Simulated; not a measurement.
SbAs:

```xyz
2
Lattice="2.0327 1.1736 3.7166 -2.0327 1.1736 3.7166 0.0000 -2.3472 3.7166" Properties=species:S:1:pos:R:3 pbc="T T T"
Sb    0.0000    0.0000    8.5954
As    0.0000    0.0000    2.5544
```

The cell is a database's computed one.

- Program: an electronic-structure code
- Task: relaxation of cell and atoms
- Functional: PBEsol
- Potentials or basis: all-electron LAPW, scalar-relativistic
- Basis error allowed: 0.001 eV/atom
- k mesh: 8 × 8 × 8
- Occupations: fermi-dirac, width 0.05 eV
- Spin: no spin polarisation

At the start: volume 26.60 Å³/atom.

Problem. Where does the relaxation end?

Solution. Over 6 steps the energy falls by 14.0 meV/atom and the volume is 25.06 Å³/atom (-5.8 %); space group R3m (No. 160, to 0.05 Å).

The path:
```tsv
step	energy change (eV)	largest force (eV/Å)	volume (Å³)
1	0.0000	0.0993	53.20
2	-0.0130	0.0454	48.69
3	-0.0260	0.0135	50.30
4	-0.0278	0.0350	50.26
5	-0.0280	0.0051	50.12
6	-0.0281	0.0052	50.12
```

Final structure:
```
Sb As
1.0
     2.02911    1.17151    3.51379
    -2.02911    1.17151    3.51379
     0.00000   -2.34301    3.51379
Sb As
1 1
Direct
  0.76678 0.76678 0.76678
  0.23322 0.23322 0.23322
```

The PBEsol cell relaxation behind this (2 atoms in its input) took 2.1 min on one thread of Arm Neoverse V2, with a peak memory of 0.39 GiB. The command was `dft run input.yaml --threads 1 --pin off --max-ram 3072MiB --backend cpu --events-out ev --progress --plain --runs-dir out`. The host was shared, and the program was a development build.
